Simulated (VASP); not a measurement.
# TiO₂: how does this run end? (phonons at the zone centre)

TiO₂, P4_2/mnm (no. 136), 6 atoms in the cell. PBE, zone-centre phonons; PAW potentials Ti_sv, O (PBE set).

INCAR:
```
SYSTEM = TiO2
  PREC = Accurate
  ENCUT = 520
  EDIFF = 1E-7
  ISMEAR = 0
  SIGMA = 0.02
  LREAL = .False.
  LASPH = .True.
  ALGO = Normal
  NELM = 120
  LWAVE = .False.
  LCHARG = .False.
  GGA = PE
  IBRION = 6
  NFREE = 2
  POTIM = 0.015
  NSW = 1
  ISIF = 2
  KPAR = 1
  NCORE = 2
```

KPOINTS:
```
Automatic mesh
0
Gamma
  4 4 8
  0 0 0
```

POSCAR:
```
TiO2
1.0
    4.6445626532      0.0000000000      0.0000000000
    0.0000000000      4.6445626532      0.0000000000
    0.0000000000      0.0000000000      2.9668791253
Ti O
2 4
Direct
    0.0000000000      0.0000000000      0.5000000000
    0.5000000000      0.5000000000      0.0000000000
    0.3049935020      0.3049935020      0.5000000000
    0.1950064980      0.8049935020      0.0000000000
    0.8049935020      0.1950064980      0.0000000000
    0.6950064980      0.6950064980      0.5000000000
```

Commands:
```
cat potpaw_PBE.64/Ti_sv/POTCAR potpaw_PBE.64/O/POTCAR > POTCAR
mpirun -np 4 vasp_std > vasp.out
```

## Answer

VASP stops with «VASP internal routines have requested a change of the k-point set. Unfortunately, this is only possible if NPAR=number of nodes. Please remove the tag NPAR from the INCAR file and restart the calculation».

Cause: band parallelism (NCORE) with displacements that lower the symmetry. The moved atoms lower the symmetry, so the set of k points changes, which VASP can't do with NCORE above 1.

Changes that mend it:
```
- KPAR = 1
- NCORE = 2
+ KPAR = 4
```

Run times: 3 timed runs behind this (1 unconverged or failed) lasted 15 s to 38 min of wall time each, on 4 MPI ranks of Intel Xeon 6975P-C (Granite Rapids). For example: PBE relaxation, 38 min. The hosts were shared with other jobs.
